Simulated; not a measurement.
MnSiIr (Pnma) at 2 levels of theory

One geometry, relaxed with PBE; plane waves with PAW potentials, scalar-relativistic. Collinear spin, ending at 14.0 μB a primitive cell. Gaps are the least over mesh and band path; pressure is positive in compression.

Space group Pnma (No. 62). a = 6.035 Å, b = 3.855 Å, c = 7.240 Å, α = 90.00°, β = 90.00°, γ = 90.00°
```csv
atom,site,symmetry,x,y,z
Mn,4c,.m.,0.9684,0.7500,0.8190
Si,4c,.m.,0.2664,0.2500,0.8771
Ir,4c,.m.,0.6636,0.2500,0.9367
```

| level | cutoff (eV) | k mesh | gap (eV) | pressure (GPa) | largest moment (μB) |
| --- | --- | --- | --- | --- | --- |
| PBE | 420 | 6×10×6 | 0 | 0.0 | 3.34 |

Problem. What comes out on the same cell with PBEsol?

Solution.
```json
{"level": "PBEsol", "cutoff (eV)": "420", "k mesh": "6×10×6", "gap (eV)": "0", "pressure (GPa)": "-6.7", "largest moment (μB)": "3.31"}
```

Spin-orbit coupling matters for the bands of heavy elements and is left out.

It was relaxed from a Materials Project cell.

Cost: 3 of the runs behind this (inputs of 12 atoms) needed 2.2 to 6 min of wall time each, on 4 threads of Intel Xeon Platinum 8259CL (Skylake/Cascade Lake). Of these: PBEsol single point, 2.7 min; PBE cell relaxation, 6 min. This isn't a like-for-like benchmark. The hosts were shared, and the program was a development build.
